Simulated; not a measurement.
## RbSn₂Br₅ — Sn-119 Mössbauer parameters

Cell: a computed structure from the Materials Project (it need not be an observed phase), taken as it stands.

Space group I4/mcm (No. 140); a = 8.4724, c = 15.0957 Å.

| site | Wyckoff | site symmetry | x | y | z |
| --- | --- | --- | --- | --- | --- |
| Rb | 4a | 422 | 0.0000 | 0.0000 | 0.2500 |
| Sn | 8h | m.2m | 0.3185 | 0.1815 | 0.0000 |
| Br7 | 16l | ..m | 0.1631 | 0.3369 | 0.1328 |
| Br14 | 4c | 4/m.. | 0.0000 | 0.0000 | 0.0000 |

One atom of each set is listed; the run and its k-mesh use a cell of 16 atoms with edges of 9.64, 9.64, 9.64 Å.

All values are calculated (DFT, PBE, plane waves and PAW, scalar-relativistic, 420 eV cutoff, Γ-centred 5×5×5 k-points, Fermi–Dirac smearing 0.02 eV), not measured.

Isomer shifts (against SnO₂) follow from the electron density at the nucleus, δ = α(ρ − ρ₀), with α = 0.099 mm s⁻¹ a₀³ and ρ₀ = 183191.44 a₀⁻³ from a line fitted to 8 measured compounds at this level of theory (rms miss 0.12 mm/s). ΔE_Q = ½eQV_zz(1 + η²/3)^½ with Q = -0.132 b for the 23.9 keV state.

**Question.** Where do the absorption lines lie?

**Answer.** Sn (4 atoms a cell): δ = 3.88, |ΔE_Q| = 1.23 mm/s, a doublet at 3.26 and 4.49 mm/s.

Without spin–orbit coupling (the program notes it for Sn) the gradients can shift by some per cent, and by up to a factor of two, as the program warns. Shifts outside the range of the fitted compounds (-0.5 to 3.2 mm/s for Sn) are extrapolations.

The run behind this (16 atoms in its input) needed 1.8 min of wall time on one thread of Arm Neoverse V1. The command was `dft run input.yaml --threads 1 --pin off --max-ram 2560MiB --backend cpu --events-out ev --progress --plain --runs-dir out`. The host was shared, and the program was a development build.
